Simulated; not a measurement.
Runs of the program on BiBrO. Symmetry: P4/nmm, No. 129, tetragonal system. The conventional cell has a = 3.916 Å, b = 3.916 Å, c = 8.077 Å, α = 90.00°, β = 90.00°, γ = 90.00°. Bi (site symmetry 4mm) is surrounded by 4 O at 2.32 Å. Around Br (site symmetry 4mm) lie 4 Bi at 3.18 Å and 4 O at 3.42 Å. Around O (site symmetry -4m2) lie 4 Bi at 2.32 Å.

```csv
task,level,spin,cell,k mesh,cutoff (eV),points for each segment of the path,gap on the mesh (eV),pressure (GPa),relaxed volume (Å³/atom),largest force (eV/Å)
band structure,RPBE,off,as given,7 × 7 × 4,420,14,2.26,6.5,-,0.53
band structure,PBEsol,"SOC, no magnetisation",as given,5 × 5 × 3,420,14,(b),0.4,-,0.28
band structure,revPBE,off,as given,7 × 7 × 4,420,14,(a),5.8,-,0.50
relaxation of cell and atoms,BLYP,off,relaxed,7 × 7 × 4,420,-,2.31,0.0,31.16,0.01
band structure,BLYP,off,as given,7 × 7 × 4,420,14,2.26,8.1,-,0.64
relaxation of cell and atoms,revPBE,off,relaxed,7 × 7 × 4,420,-,(d),0.0,28.55,-
relaxation of cell and atoms,RPBE,off,relaxed,7 × 7 × 4,420,-,(c),0.0,27.28,-
band structure,r2SCAN,off,as given,7 × 7 × 4,500,14,2.56,1.5,-,0.09
```

Alike in all rows: potentials or basis built-in PAW; smearing fermi-dirac 0.05 eV.

Fill in the values left out.

(a) 2.24; (b) 1.77; (c) 2.42; (d) 2.43.

Caveats: the PAW data sets come from PBE, with cores solved anew for the run's functional, which leaves a small shift of forces and pressure; spin-orbit coupling is left out, which as a rule narrows the gap of such compounds by several tenths of an eV (some runs); the volume moved by over 15 % (some runs); odd divisions of the mesh miss points on the zone boundary, where band edges often lie, so the gap on the mesh can be too wide (some runs); the plane-wave basis is chosen anew once the cell has moved, so the energies of steps on either side of that aren't comparable (some runs); this functional lacks dispersion, which binds the layers, so the pressure and a relaxed spacing across them are unreliable, and here the layers came unbound (some runs); the volume moved by +51 % from the deposited cell, more than functionals usually miss (some runs).

A k mesh can miss the band edges, and rows without SOC leave out spin-orbit coupling on Bi, Br.

Runs at the PBE level aren't shown here.

Run times: 8 timed runs behind this (inputs of 6 atoms) needed 6.4 to 90 s of wall time each (median 31 s), on 2 threads of Intel Xeon 6975P-C (Granite Rapids). For example: BLYP band structure, 6.4 s; RPBE band structure, 8 s; r2SCAN band structure, 12 s; RPBE cell relaxation, 51 s; BLYP cell relaxation, 84 s; PBEsol band structure with spin-orbit coupling, 90 s. Launch command: `dft run input.yaml --threads 2 --pin off --max-ram 5632MiB --backend cpu --events-out ev --progress --plain --runs-dir out`. This isn't a like-for-like benchmark. The hosts were shared, and the program was a development build.
